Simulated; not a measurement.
**MgS: the effect of functional**

The system is MgS.

```xyz
4
Lattice="4.0346 0.0000 0.0000 -2.0173 3.4941 0.0000 0.0000 0.0000 6.4323" Properties=species:S:1:pos:R:3 pbc="T T T"
S     2.0173    1.1647    5.6556
S     0.0000    2.3294    2.4394
Mg    0.0000    2.3294    6.4050
Mg    2.0173    1.1647    3.1888
```

The cell comes from a database or a generator and needn't be the stable form of this composition.

Alike in all runs:

- Program: an electronic-structure code
- Task: band structure
- Potentials or basis: all-electron LAPW, scalar-relativistic
- Basis error allowed: 0.002 eV/atom
- k mesh: 8 × 8 × 4
- Occupations: fermi-dirac, width 0.05 eV
- Spin: no spin polarisation

| functional | cutoff | gap on the mesh (eV) | pressure (GPa) |
| --- | --- | --- | --- |
| PBE | 191 eV (chosen from the basis error) | 3.44 | 1.1 |
| LDA | 192 eV (chosen from the basis error) | 3.15 | -2.1 |
| PBEsol | 192 eV (chosen from the basis error) | 3.27 | -0.3 |
| r2SCAN | 191 eV (chosen from the basis error) | ? | ? |

Q: What does the run with functional r2SCAN give?

A: gap on the mesh 4.12 eV; pressure 0.0 GPa.

Wall time of the runs with 4 atoms in the input: PBEsol band structure, 11 s; LDA band structure, 11 s; PBE band structure, 12 s; r2SCAN band structure, 14 s. They ran on 2 threads of Intel Xeon at 2.7 GHz. Each time covers all that its run computed. The hosts were shared with other jobs. The program was a development build.
